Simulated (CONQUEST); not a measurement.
Crystal: TiSi2.

```xyz
12
Lattice="3.5302 0.0000 0.0000 0.0000 3.5652 0.0000 0.0000 0.0000 13.5186" Properties=species:S:1:pos:R:3 pbc="T T T"
Ti    0.0000    0.8913    1.3940
Ti    1.7651    0.8913    8.1533
Ti    0.0000    2.6739   12.1246
Ti    1.7651    2.6739    5.3653
Si    0.0000    0.8913   10.1432
Si    1.7651    0.8913    3.3839
Si    0.0000    2.6739    3.3754
Si    1.7651    2.6739   10.1347
Si    0.0000    0.8913    5.9718
Si    1.7651    0.8913   12.7311
Si    0.0000    2.6739    7.5468
Si    1.7651    2.6739    0.7875
```

The cell comes from a database or a generator and needn't be the stable form of this composition.

```yaml
Program: CONQUEST 1.3
Task: single point
Functional: PBEsol
Potentials_or_basis: PseudoDojo NC PBEsol, DZP, grid cutoff 150 Ha
k_mesh: 8 × 8 × 2
Occupations: fermi-dirac, width 0.05 eV
Spin: no spin polarisation
```

On this cell: pressure 0.5 GPa; largest force 0.234 eV/Å; band gap on the k mesh none (metal or under the smearing width).

The same run follows on a disturbed copy (atoms moved at random, drawn with an rms of 0.05 Å):

```
CELL_PARAMETERS angstrom
3.53021 0.00000 0.00000
0.00000 3.56517 0.00000
0.00000 0.00000 13.51856
ATOMIC_POSITIONS crystal
Ti 0.00041 0.26093 0.09984
Ti 0.50041 0.26093 0.59984
Ti 0.49931 0.76629 0.39402
Ti 0.99931 0.76629 0.89402
Si 0.00389 0.25057 0.75233
Si 0.50389 0.25057 0.25233
Si 0.48964 0.74363 0.74737
Si 0.98964 0.74363 0.24737
Si 0.00039 0.25483 0.44450
Si 0.50039 0.25483 0.94450
Si 0.49155 0.74908 0.05840
Si 0.99155 0.74908 0.55840
```

What changes?

The energy (extrapolated to zero smearing) moves by +13.0 meV/atom; pressure 1.0 GPa; largest force 0.742 eV/Å; band gap on the k mesh none (metal or under the smearing width).

Forces on the atoms (eV/Å):
```
Ti  -0.254 -0.492  0.321
Ti  -0.254 -0.492  0.321
Ti  -0.081 -0.556  0.485
Ti  -0.081 -0.556  0.485
Si  -0.278  0.065 -0.429
Si  -0.278  0.065 -0.429
Si   0.359  0.325 -0.011
Si   0.359  0.325 -0.011
Si  -0.023  0.155 -0.647
Si  -0.023  0.155 -0.647
Si   0.273  0.497  0.281
Si   0.273  0.497  0.281
```

Stress tensor (GPa, compression positive):
```
 0.16  0.14 -0.25
 0.14  1.80  0.03
-0.25  0.03  0.95
```

Caveats: the box holds several primitive cells, so bands are folded and the points are those of the box's own zone; the basis of atomic orbitals isn't converged, which shifts pressures, moduli and gaps.

Cost: of two timed runs behind this (PBEsol single point), the shorter needed 5.3 min of wall time and the longer 5.7 min, on one thread of Intel Xeon 6975P-C (Granite Rapids). Launch command: `OMP_NUM_THREADS=1 Conquest`. The hosts were shared with other jobs.
